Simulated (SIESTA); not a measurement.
BiSe:

```
Bi Se
1.0
     0.00000    2.99500    2.99500
     2.99500    0.00000    2.99500
     2.99500    2.99500    0.00000
Bi Se
1 1
Direct
  0.00000 0.00000 0.00000
  0.50000 0.50000 0.50000
```

Measurements of this composition are mostly on another form, of space group No. 164.

Base run:

```yaml
Program: SIESTA 5.4.2
Functional: PBEsol
Potentials_or_basis: PseudoDojo 0.4 standard (PBEsol files)
Basis: DZP (energy shift 0.003 Ry; two zetas on semicore shells)
Grid_cutoff: 500 Ry
Energy_shift: 0.003 Ry
k_mesh: 8 × 8 × 8
Occupations: fermi-dirac, width 0.05 eV
Spin: no spin polarisation
```

Its results: band gap on the k mesh none (metal or under the smearing width); pressure 4.8 GPa.

Question: The run is repeated on the same cell with these changes: functional from PBEsol to LDA; potentials or basis from PseudoDojo 0.4 standard (PBEsol files) to PseudoDojo 0.4 standard (LDA files). What comes out?

Answer: Band gap on the k mesh none (metal or under the smearing width); pressure 3.2 GPa.

Caveats: spin-orbit coupling is left out, which moves the levels of the heavy elements; the basis of atomic orbitals isn't converged, which shifts pressures, moduli and gaps.

Wall time of the runs with 2 atoms in the input: PBEsol single point, 36 s; LDA single point, 37 s. They ran on one thread of Intel Xeon Platinum 8488C (Sapphire Rapids). Launch command: `siesta BiSe.fdf > BiSe.out 2>&1`. This isn't a like-for-like benchmark. The hosts were shared, so the times are rough.
